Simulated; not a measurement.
Crystal: TePd.

```
Te Pd
1.0
     4.15210    0.00000    0.00000
    -2.07605    3.59582    0.00000
     0.00000    0.00000    5.67190
Te Pd
2 2
Direct
  0.66667 0.33333 0.75000
  0.33333 0.66667 0.25000
  0.00000 0.00000 0.50000
  0.00000 0.00000 0.00000
```

Base run:

| Item | Value |
| --- | --- |
| Program | unnamed code |
| Functional | RPBE |
| Potentials or basis | built-in PAW |
| Cutoff | 420 eV (not typed: the program's choice for these potentials) |
| k mesh | 7 × 7 × 5 |
| Occupations | fermi-dirac, width 0.05 eV |
| Spin | no spin polarisation |

Its results: band gap on the k mesh none (metal or under the smearing width); pressure 7.2 GPa.

Problem. After a change of settings the same cell gave: band gap on the k mesh none (metal or under the smearing width); pressure 12.0 GPa. Which change was it?
A. functional from RPBE to revPBE
B. functional from RPBE to PBE; occupations from fermi-dirac, width 0.05 eV to gaussian, width 0.012 eV
C. functional from RPBE to r2SCAN; cutoff from 420 eV (not typed: the program's choice for these potentials) to 500 eV (not typed: the program's choice for these potentials)
D. functional from RPBE to BLYP

Solution. D.

Caveats: spin-orbit coupling is left out, which moves the levels of the heavy elements; the PAW data sets come from PBE, with cores solved anew for the run's functional, which leaves a small shift of forces and pressure.

Wall time of the runs with 4 atoms in the input: PBE single point, 0.75 s; RPBE band structure, 2.5 s; BLYP band structure, 2.6 s; revPBE band structure, 3.7 s; r2SCAN band structure, 4.7 s. They ran on 2 threads of AMD EPYC 9R45 (Zen 5). This isn't a like-for-like benchmark. The hosts were shared, and the program was a development build.
